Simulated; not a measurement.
## How far is PAW off for NiH?

```
Ni H
1.0
     0.00000    1.83867    1.83867
     1.83867    0.00000    1.83867
     1.83867    1.83867    0.00000
Ni H
1 1
Direct
  0.00000 0.00000 0.00000
  0.50000 0.50000 0.50000
```

Atoms are numbered in the order listed.

Conventional cell: a = 3.677 Å, b = 3.677 Å, c = 3.677 Å, α = 90.00°, β = 90.00°, γ = 90.00°. Ni (atom 1) has 6 H at 1.84 Å as nearest neighbours. Around H (atom 2) lie 6 Ni at 1.84 Å.

Structure from Materials Project entry mp-24719 (possibly hypothetical), not relaxed further.

Spin polarisation is left out, and whether a magnetic state lies lower isn't shown here.

All numbers are computed: DFT, LDA, PAW with the program's default frozen-core files, scalar-relativistic; DFT, LDA, all-electron LAPW, scalar-relativistic.

For PAW: a Γ-centred 15×15×15 k mesh, Fermi–Dirac smearing of 0.05 eV, cutoff 420 eV, no spin polarisation; the PAW files were made with PBE, and the program remakes their frozen cores for this functional. LAPW targets a basis error of 0.5 meV/atom. The runs share mesh, smearing and spin set-up. Plane-wave (PAW) pressures include the program's estimate of the Pulay term.

Stress and pressure are positive in compression.

Levels count from the Fermi level.

PAW results:

| quantity | PAW |
| --- | --- |
| pressure (GPa) | -7.69 |
| highest filled level at X (eV) | -0.272 |
| lowest empty level at X (eV) | 0.332 |
| highest filled level at K (eV) | -0.507 |
| lowest empty level at K (eV) | 2.620 |
| highest filled level at U (eV) | -0.507 |
| lowest empty level at U (eV) | 2.620 |

Question: What does all-electron LAPW give for the same quantities?

Answer: 
| quantity | LAPW |
| --- | --- |
| pressure (GPa) | -7.76 |
| highest filled level at X (eV) | -0.273 |
| lowest empty level at X (eV) | 0.329 |
| highest filled level at K (eV) | -0.507 |
| lowest empty level at K (eV) | 2.620 |
| highest filled level at U (eV) | -0.507 |
| lowest empty level at U (eV) | 2.620 |

Timing: two timed runs behind this (inputs of 2 atoms) took 23 s of wall time each, on one thread (processor not recorded). The program was a development build.
